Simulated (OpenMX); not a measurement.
# ZnS (Wurtzite-2H) (P6_3mc) in OpenMX: notebook

The runs below take ZnS (Wurtzite-2H) through band structure, with PBE.

All numbers are computed with OpenMX 3.8.5; they aren't measurements. Logs are shortened: lines on timing, memory, paths and dates and some standing lists are left out, and cuts for length are marked.

**What was measured.**

From a printed reference work, monograph, for a bulk crystal of ZnS at 4 K: band gap 3.911 eV (direct).

The runs below are set against these values where they give the same quantity.

### 1 The structure

The structure is hexagonal, space group P6_3mc (No. 186). Conventional cell: a = 3.811 Å, b = 3.811 Å, c = 6.234 Å, α = 90.00°, β = 90.00°, γ = 120.00°. Around Zn (site symmetry 3m) lie 4 S at 2.31 to 2.40 Å. Around S (site symmetry 3m) lie 4 Zn at 2.31 to 2.40 Å.

### 2 Band structure, PBE

Contents of ZnS.dat:

```
System.CurrrentDirectory             ./
System.Name                          ZnS
DATA.PATH                            ./DFT_DATA13
level.of.stdout                      1
level.of.fileout                     0
Species.Number                       2
<Definition.of.Atomic.Species
  Zn  Zn6.0S-s1p1d1          Zn_PBE13S
  S   S7.0-s1p1d1            S_PBE13
Definition.of.Atomic.Species>

Atoms.Number                         4
Atoms.SpeciesAndCoordinates.Unit     FRAC
<Atoms.SpeciesAndCoordinates
    1  Zn    0.6666666667    0.3333333333    0.5000000000   6.000  6.000
    2  Zn    0.3333333333    0.6666666667    0.0000000000   6.000  6.000
    3  S     0.6666666667    0.3333333333    0.8850000000   3.000  3.000
    4  S     0.3333333333    0.6666666667    0.3850000000   3.000  3.000
Atoms.SpeciesAndCoordinates>

Atoms.UnitVectors.Unit               Ang
<Atoms.UnitVectors
     3.8110000000    0.0000000000    0.0000000000
    -1.9055000000    3.3004228138    0.0000000000
     0.0000000000    0.0000000000    6.2340000000
Atoms.UnitVectors>

scf.XcType                           GGA-PBE
scf.SpinPolarization                 off
scf.ElectronicTemperature            580.226
scf.energycutoff                     500.0
scf.maxIter                          100
scf.EigenvalueSolver                 band
scf.Kgrid                            7 7 5
scf.Mixing.Type                      rmm-diisk
scf.Init.Mixing.Weight               0.05
scf.Min.Mixing.Weight                0.001
scf.Max.Mixing.Weight                0.3
scf.Mixing.History                   25
scf.Mixing.StartPulay                8
scf.criterion                        1.0e-8
scf.stress.tensor                    on
MD.Type                              nomd
Band.dispersion                      on
Band.Nkpath                          9
<Band.kpath
    9   0.000000  0.000000  0.000000    0.500000  0.000000  0.000000  G M
    5   0.500000  0.000000  0.000000    0.333333  0.333333  0.000000  M K
   10   0.333333  0.333333  0.000000    0.000000  0.000000  0.000000  K G
    5   0.000000  0.000000  0.000000    0.000000  0.000000  0.500000  G A
    9   0.000000  0.000000  0.500000    0.500000  0.000000  0.500000  A L
    5   0.500000  0.000000  0.500000    0.333333  0.333333  0.500000  L H
   10   0.333333  0.333333  0.500000    0.000000  0.000000  0.500000  H A
    5   0.500000  0.000000  0.500000    0.500000  0.000000  0.000000  L M
    5   0.333333  0.333333  0.000000    0.333333  0.333333  0.500000  K H
Band.kpath>
```

Potentials or basis: OpenMX 2013 PBE set, Zn6.0S-s1p1d1, S7.0-s1p1d1, grid cutoff 500 Ry.

The run is started by

```console
$ openmx ZnS.dat -nt 1 > ZnS.std
```

ZnS.out:

```text
Required cutoff energy (Ryd) for 3D-grids = 500.0000
      Used cutoff energy (Ryd) for 3D-grids = 513.7927, 513.7927, 501.7958
  Num. of grids of a-, b-, and c-axes = 45, 45, 84

  Num.Grid1.    45
  Num.Grid2.    45
  Num.Grid3.    84

  Cell_Volume =    529.141512647860 (Bohr^3)
  GridVol     =      0.003110767270 (Bohr^3)
  Cell vectors (bohr) of the grid cell (gtv)
    gtv_a =  0.160038794277,  0.000000000000,  0.000000000000
    gtv_b = -0.080019397139,  0.138597661434,  0.000000000000
    gtv_c =  0.000000000000,  0.000000000000,  0.140244664438
    |gtv_a| =  0.160038794277
    |gtv_b| =  0.160038794276
    |gtv_c| =  0.140244664438

***********************************************************

***********************************************************
                  SCF history at MD= 1
***********************************************************

   SCF=   1  NormRD=  1.000000000000  Uele= -13.611181344969
   SCF=   2  NormRD=  1.639639027795  Uele= -13.716114792680
   SCF=   3  NormRD=  1.605584074451  Uele= -13.736842321671
   SCF=   4  NormRD=  0.885424066792  Uele= -14.189264795973
   SCF=   5  NormRD=  0.518665599727  Uele= -14.439605811372
   SCF=   6  NormRD=  0.325191431714  Uele= -14.584872581446
   SCF=   7  NormRD=  0.216708869533  Uele= -14.671879082026
   SCF=   8  NormRD=  0.150715455641  Uele= -14.725352824475
   SCF=   9  NormRD=  0.022587415072  Uele= -14.819662723512
   SCF=  10  NormRD=  0.001772186904  Uele= -14.825882161519
   SCF=  11  NormRD=  0.000148693756  Uele= -14.824523473430
   SCF=  12  NormRD=  0.000027919969  Uele= -14.824585841682
   SCF=  13  NormRD=  0.000001609968  Uele= -14.824580162610
   SCF=  14  NormRD=  0.000000088032  Uele= -14.824578353221
   SCF=  15  NormRD=  0.000000024481  Uele= -14.824578436840
   SCF=  16  NormRD=  0.000000004115  Uele= -14.824578447732
   SCF=  17  NormRD=  0.000000000533  Uele= -14.824578450868

***********************************************************
        Total energy (Hartree) at MD = 1
***********************************************************

  Uele.        -14.824578450868

  Ukin.        166.995031374763
  UH0.       -1157.182104225727
  UH1.           0.033693819003
  Una.         -83.575904957618
  Unl.         -64.985319396525
  Uxc0.        -17.201896985950
  Uxc1.        -17.201896985950
  Ucore.      1023.734759847788
  Uhub.          0.000000000000
  Ucs.           0.000000000000
  Uzs.           0.000000000000
  Uzo.           0.000000000000
  Uef.           0.000000000000
  UvdW           0.000000000000
  Utot.       -149.383637510216

  Note:
[... 19 lines left out ...]
  (see also PRB 72, 045121(2005) for the energy contributions)

  Chemical potential (Hartree)      -0.144042968750

***********************************************************
           Eigenvalues (Hartree) of SCF KS-eq.
***********************************************************

   Chemical Potential (Hatree) =  -0.14404296875000
   Number of States            =  36.00000000000000
   Eigenvalues
              Up-spin           Down-spin

   kloop=0
   k1=  -0.42857 k2=  -0.42857 k3=  -0.40000

    1   -0.63923490115726  -0.63923490115726
    2   -0.63640242724086  -0.63640242724086
    3   -0.44786116778676  -0.44786116778676
    4   -0.44602834519707  -0.44602834519707
    5   -0.44558784808730  -0.44558784808730
    6   -0.44380901697111  -0.44380901697111
[... 16 lines left out ...]
   23    0.11013231765346   0.11013231765346
   24    0.16329623316910   0.16329623316910
   [... 12 higher levels ...]

   kloop=1
   k1=  -0.42857 k2=  -0.42857 k3=  -0.20000

    1   -0.64173390641957  -0.64173390641957
    2   -0.63435687522604  -0.63435687522604
    3   -0.44865958913496  -0.44865958913496
    4   -0.44666262865583  -0.44666262865583
    5   -0.44297917197786  -0.44297917197786
    6   -0.44252775060273  -0.44252775060273
[... 16 lines left out ...]
   23    0.08459409045177   0.08459409045177
   24    0.17658627229662   0.17658627229662
   [... 12 higher levels ...]

   [... 120 further k-points ...]

   kloop=122
   k1=   0.00000 k2=  -0.00000 k3=   0.00000

    1   -0.67796969241012  -0.67796969241012
    2   -0.64515985199057  -0.64515985199057
    3   -0.45237777053983  -0.45237777053983
    4   -0.45232417035542  -0.45232417035542
    5   -0.45030326374196  -0.45030326374196
    6   -0.45021733897754  -0.45021733897754
[... 16 lines left out ...]
   23    0.04802256542385   0.04802256542385
   24    0.08887600524008   0.08887600524008
   [... 12 higher levels ...]

***********************************************************
                   Mulliken populations
***********************************************************

  Total spin moment (muB)   0.000000000

                    Up spin      Down spin     Sum           Diff
      1   Zn      5.734658518  5.734658518  11.469317036   0.000000000
      2   Zn      5.734658518  5.734658518  11.469317036   0.000000000
      3    S      3.265341482  3.265341482   6.530682964   0.000000000
      4    S      3.265341482  3.265341482   6.530682964   0.000000000

 Sum of MulP: up   =    18.00000 down          =    18.00000
              total=    36.00000 ideal(neutral)=    36.00000

  Decomposed Mulliken populations

    1   Zn          Up spin      Down spin     Sum           Diff
            multiple
  s           0    0.348527917  0.348527917   0.697055834   0.000000000
   sum over m      0.348527917  0.348527917   0.697055834   0.000000000
   sum over m+mul  0.348527917  0.348527917   0.697055834   0.000000000
  px          0    0.140076430  0.140076430   0.280152860   0.000000000
  py          0    0.140158948  0.140158948   0.280317896   0.000000000
  pz          0    0.133970089  0.133970089   0.267940178   0.000000000
   sum over m      0.414205467  0.414205467   0.828410934   0.000000000
   sum over m+mul  0.414205467  0.414205467   0.828410934   0.000000000
  d3z^2-r^2   0    0.993866808  0.993866808   1.987733616   0.000000000
  dx^2-y^2    0    0.993615123  0.993615123   1.987230246   0.000000000
  dxy         0    0.993592328  0.993592328   1.987184656   0.000000000
  dxz         0    0.995424140  0.995424140   1.990848279   0.000000000
  dyz         0    0.995426735  0.995426735   1.990853470   0.000000000
   sum over m      4.971925134  4.971925134   9.943850268   0.000000000
   sum over m+mul  4.971925134  4.971925134   9.943850268   0.000000000

    2   Zn          Up spin      Down spin     Sum           Diff
            multiple
  s           0    0.348527917  0.348527917   0.697055834   0.000000000
   sum over m      0.348527917  0.348527917   0.697055834   0.000000000
   sum over m+mul  0.348527917  0.348527917   0.697055834   0.000000000
  px          0    0.140076430  0.140076430   0.280152860   0.000000000
  py          0    0.140158948  0.140158948   0.280317896   0.000000000
  pz          0    0.133970089  0.133970089   0.267940178   0.000000000
   sum over m      0.414205467  0.414205467   0.828410934   0.000000000
   sum over m+mul  0.414205467  0.414205467   0.828410934   0.000000000
  d3z^2-r^2   0    0.993866808  0.993866808   1.987733616   0.000000000
  dx^2-y^2    0    0.993615123  0.993615123   1.987230246   0.000000000
  dxy         0    0.993592328  0.993592328   1.987184656   0.000000000
  dxz         0    0.995424140  0.995424140   1.990848279   0.000000000
  dyz         0    0.995426735  0.995426735   1.990853470   0.000000000
   sum over m      4.971925134  4.971925134   9.943850268   0.000000000
   sum over m+mul  4.971925134  4.971925134   9.943850268   0.000000000

    3    S          Up spin      Down spin     Sum           Diff
            multiple
  s           0    0.908144636  0.908144636   1.816289271   0.000000000
   sum over m      0.908144636  0.908144636   1.816289271   0.000000000
   sum over m+mul  0.908144636  0.908144636   1.816289271   0.000000000
  px          0    0.765437271  0.765437271   1.530874542   0.000000000
  py          0    0.765394519  0.765394519   1.530789038   0.000000000
  pz          0    0.777893336  0.777893336   1.555786673   0.000000000
   sum over m      2.308725126  2.308725126   4.617450253   0.000000000
   sum over m+mul  2.308725126  2.308725126   4.617450253   0.000000000
  d3z^2-r^2   0    0.011104567  0.011104567   0.022209133   0.000000000
  dx^2-y^2    0    0.010500074  0.010500074   0.021000147   0.000000000
  dxy         0    0.010499515  0.010499515   0.020999029   0.000000000
  dxz         0    0.008188112  0.008188112   0.016376223   0.000000000
  dyz         0    0.008179454  0.008179454   0.016358907   0.000000000
   sum over m      0.048471720  0.048471720   0.096943440   0.000000000
   sum over m+mul  0.048471720  0.048471720   0.096943440   0.000000000

    4    S          Up spin      Down spin     Sum           Diff
            multiple
  s           0    0.908144636  0.908144636   1.816289271   0.000000000
   sum over m      0.908144636  0.908144636   1.816289271   0.000000000
   sum over m+mul  0.908144636  0.908144636   1.816289271   0.000000000
  px          0    0.765437271  0.765437271   1.530874543   0.000000000
  py          0    0.765394519  0.765394519   1.530789038   0.000000000
  pz          0    0.777893336  0.777893336   1.555786673   0.000000000
   sum over m      2.308725126  2.308725126   4.617450253   0.000000000
   sum over m+mul  2.308725126  2.308725126   4.617450253   0.000000000
  d3z^2-r^2   0    0.011104567  0.011104567   0.022209133   0.000000000
  dx^2-y^2    0    0.010500074  0.010500074   0.021000147   0.000000000
  dxy         0    0.010499515  0.010499515   0.020999029   0.000000000
  dxz         0    0.008188112  0.008188112   0.016376223   0.000000000
  dyz         0    0.008179454  0.008179454   0.016358907   0.000000000
   sum over m      0.048471720  0.048471720   0.096943440   0.000000000
   sum over m+mul  0.048471720  0.048471720   0.096943440   0.000000000

***********************************************************
       xyz-coordinates (Ang) and forces (Hartree/Bohr)
***********************************************************

<coordinates.forces
  4
    1    Zn     1.90550   1.10014   3.11700   0.000145865688 -0.000066047795  0.008797350674
    2    Zn    -0.00000   2.20028   0.00000  -0.000145865222  0.000066047565  0.008797350674
    3     S     1.90550   1.10014   5.51709   0.000140406797 -0.000062858439 -0.008793614478
    4     S    -0.00000   2.20028   2.40009  -0.000140407264  0.000062858669 -0.008793614479
coordinates.forces>

***********************************************************
       Fractional coordinates of the final structure
***********************************************************

     1     Zn     0.66666666670000   0.33333333330000   0.50000000000000
     2     Zn     0.33333333330000   0.66666666670000   0.00000000000000
     3      S     0.66666666670000   0.33333333330000   0.88500000000000
     4      S     0.33333333330000   0.66666666670000   0.38500000000000
```

It took 53 s on 1 thread of Arm Neoverse V1, shared host; peak memory 0.86 GiB.

The run converged, but some of its settings lie outside the range that counts as converged, so its numbers aren't taken as properties of the crystal.

What came out:

```yaml
Free_energy: -4064.9359 eV
Pressure: 4.6 GPa
Largest_force: 0.452 eV/Å
Band_gap_on_the_k_mesh: 2.65 eV, direct
Band_gap_along_the_path: 2.65 eV, direct
Mulliken_charges: Zn +0.53; S -0.53 e
```

Caveat: the transition metal has a single d function, too few for pressures, volumes and moments; Mulliken charges move with the basis; the basis of atomic orbitals isn't converged, which shifts pressures, moduli and gaps.

### 3 Band structure, PBE

ZnS.dat: that of step 2 with these lines changed.

```diff
@@ -7,4 +7,4 @@
 <Definition.of.Atomic.Species
-  Zn  Zn6.0S-s1p1d1          Zn_PBE13S
-  S   S7.0-s1p1d1            S_PBE13
+  Zn  Zn6.0H-s2p2d1          Zn_PBE13H
+  S   S7.0-s2p2d1            S_PBE13
 Definition.of.Atomic.Species>
@@ -14,4 +14,4 @@
 <Atoms.SpeciesAndCoordinates
-    1  Zn    0.6666666667    0.3333333333    0.5000000000   6.000  6.000
-    2  Zn    0.3333333333    0.6666666667    0.0000000000   6.000  6.000
+    1  Zn    0.6666666667    0.3333333333    0.5000000000  10.000 10.000
+    2  Zn    0.3333333333    0.6666666667    0.0000000000  10.000 10.000
     3  S     0.6666666667    0.3333333333    0.8850000000   3.000  3.000
```

Potentials or basis: OpenMX 2013 PBE set, Zn6.0H-s2p2d1, S7.0-s2p2d1, grid cutoff 500 Ry.

The run is started by

```console
$ openmx ZnS.dat -nt 1 > ZnS.std
```

It took 80 s on 1 thread of Arm Neoverse V1, shared host; peak memory 0.97 GiB.

Results (log left out):

```yaml
Free_energy: -12701.8962 eV
Pressure: 5.8 GPa
Largest_force: 0.419 eV/Å
Band_gap_on_the_k_mesh: 2.52 eV, direct
Band_gap_along_the_path: 2.52 eV, direct
Mulliken_charges: Zn +0.30; S -0.30 e
```

Forces in eV/Å, atoms in the order of the input:
```
Zn   0.008 -0.003  0.419
Zn  -0.008  0.003  0.419
S    0.007 -0.003 -0.418
S   -0.007  0.003 -0.418
```

Levels at the corners of the path, in eV from the valence-band top:
```
point  band 22  band 23  band 24  band 25  band 26  band 27  band 28  band 29  band 30  band 31
    Γ    -0.89    -0.89    -0.04    -0.04     0.00     2.52     3.19     6.36     6.36     6.61
    M    -4.24    -3.16    -2.28    -1.55    -1.00     4.04     4.59     5.73     7.64     7.69
    K    -4.34    -3.90    -2.25    -2.22    -2.22     5.86     6.09     6.09     8.32     8.32
    Γ    -0.89    -0.89    -0.04    -0.04     0.00     2.52     3.19     6.36     6.36     6.61
    A    -2.80    -0.48    -0.48    -0.48    -0.48     3.78     3.78     6.87     6.87     6.87
    L    -4.96    -1.69    -1.69    -1.53    -1.53     3.95     3.95     5.73     5.73     9.34
    H    -4.79    -3.15    -3.15    -1.25    -1.25     4.85     4.85     7.39     7.39     7.59
  A|L    -2.80    -0.48    -0.48    -0.48    -0.48     3.78     3.78     6.87     6.87     6.87
  M|K    -4.24    -3.16    -2.28    -1.55    -1.00     4.04     4.59     5.73     7.64     7.69
    H    -4.79    -3.15    -3.15    -1.25    -1.25     4.85     4.85     7.39     7.39     7.59
```

Caveat: the transition metal has a single d function, too few for pressures, volumes and moments; Mulliken charges move with the basis; the basis of atomic orbitals isn't converged, which shifts pressures, moduli and gaps.

### 4 Band structure, PBE

ZnS.dat: that of step 3 with these lines changed.

```diff
@@ -7,4 +7,4 @@
 <Definition.of.Atomic.Species
-  Zn  Zn6.0H-s2p2d1          Zn_PBE13H
-  S   S7.0-s2p2d1            S_PBE13
+  Zn  Zn6.0H-s3p2d2          Zn_PBE13H
+  S   S7.0-s2p2d1f1          S_PBE13
 Definition.of.Atomic.Species>
```

Potentials or basis: OpenMX 2013 PBE set, Zn6.0H-s3p2d2, S7.0-s2p2d1f1, grid cutoff 500 Ry.

The run is started by

```console
$ openmx ZnS.dat -nt 1 > ZnS.std
```

Wall time 2.6 min (1 thread of Arm Neoverse V1, shared host); peak memory 1.2 GiB.

It converged, with:

* Free energy: -12702.5305 eV
* Pressure: 5.4 GPa
* Largest force: 0.361 eV/Å
* Band gap on the k mesh: 2.47 eV, direct
* Band gap along the path: 2.47 eV, direct
* Mulliken charges: Zn +0.25; S -0.25 e

Forces in eV/Å, atoms in the order of the input:
```
Zn   0.007 -0.003  0.361
Zn  -0.007  0.003  0.361
S    0.008 -0.003 -0.359
S   -0.008  0.003 -0.359
```

Levels at the corners of the path, in eV from the valence-band top:
```
point  band 22  band 23  band 24  band 25  band 26  band 27  band 28  band 29  band 30  band 31
    Γ    -0.89    -0.88    -0.03    -0.02     0.00     2.47     3.14     6.28     6.28     6.60
    M    -4.24    -3.17    -2.28    -1.57    -1.01     3.71     4.40     5.27     7.19     7.54
    K    -4.36    -3.90    -2.25    -2.23    -2.23     4.58     6.04     6.04     8.03     8.03
    Γ    -0.89    -0.88    -0.03    -0.02     0.00     2.47     3.14     6.28     6.28     6.60
    A    -2.79    -0.47    -0.47    -0.47    -0.47     3.66     3.66     6.74     6.74     6.75
    L    -4.95    -1.69    -1.69    -1.54    -1.54     3.74     3.74     5.22     5.22     9.03
    H    -4.80    -3.15    -3.15    -1.27    -1.27     4.61     4.61     6.65     6.65     7.42
  A|L    -2.79    -0.47    -0.47    -0.47    -0.47     3.66     3.66     6.74     6.74     6.75
  M|K    -4.24    -3.17    -2.28    -1.57    -1.01     3.71     4.40     5.27     7.19     7.54
    H    -4.80    -3.15    -3.15    -1.27    -1.27     4.61     4.61     6.65     6.65     7.42
```

Caveat: Mulliken charges move with the basis; the basis of atomic orbitals isn't converged, which shifts pressures, moduli and gaps.

### 5 Against experiment

Step 4. Measured gap of ZnS: 3.911 eV (direct; 4 K; a printed reference work, monograph). This calculation gives 2.47 eV (-1.44 eV). The value is that of PBE in an atomic basis (OpenMX 2013 PBE set, Zn6.0H-s3p2d2, S7.0-s2p2d1f1, grid cutoff 500 Ry), whose error adds to the functional's,, without temperature or zero-point motion. Semilocal functionals fall short of measured gaps as a rule.
